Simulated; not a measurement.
# What spin–orbit coupling does to the bands of ZrOs

```xyz
2
Lattice="3.2630 0.0000 0.0000 0.0000 3.2630 0.0000 0.0000 0.0000 3.2630" Properties=species:S:1:pos:R:3 pbc="T T T"
Zr    1.6315    1.6315    1.6315
Os    0.0000    0.0000    0.0000
```

Atom numbers follow the list: Zr1, Os2.

The cell is COD entry 1523503, as deposited and not checked against the literature; nothing was relaxed.

Methods: DFT, PBE, all-electron LAPW, scalar-relativistic; DFT, PBE, all-electron LAPW, Dirac equation with spin-orbit coupling.

Sampling and basis: a Γ-centred 13×13×13 k mesh, Fermi–Dirac smearing of 0.03 eV, basis error target 0.25 meV/atom, no spin polarisation.

Levels between -4 and 3 eV, each run counted from its own valence-band top where it has a gap, else its Fermi level. Scalar levels are listed once for both spins; with the coupling every spinor state is counted. Levels near the edges of the range can cross them.

At Γ (0.000, 0.000, 0.000) the scalar-relativistic levels are -1.60 (×3), 2.15 (×2). What are they with spin–orbit coupling?

-1.77 (×4), -1.24 (×2), 2.19 (×4).

At M (0.500, 0.500, 0.000) the scalar-relativistic levels are -3.32 (×2), 0.52, 0.60, 1.20 (×2), 2.80. What are they with spin–orbit coupling?

-3.45 (×2), -3.20 (×2), 0.51 (×2), 0.62 (×2), 0.80 (×2), 1.46 (×2), 2.87 (×2).

At R (0.500, 0.500, 0.500) the scalar-relativistic levels are -2.90 (×3), -2.14 (×3), 0.62 (×2). What are they with spin–orbit coupling?

-3.05 (×4), -2.72 (×4), -1.89 (×4), 0.68 (×4).

Of two timed runs behind this (inputs of 2 atoms), the shorter took 34 s of wall time and the longer 9.3 min, on one thread of Intel Xeon 6975P-C (Granite Rapids), where recorded. Some hosts were shared with other jobs. The program was a development build.
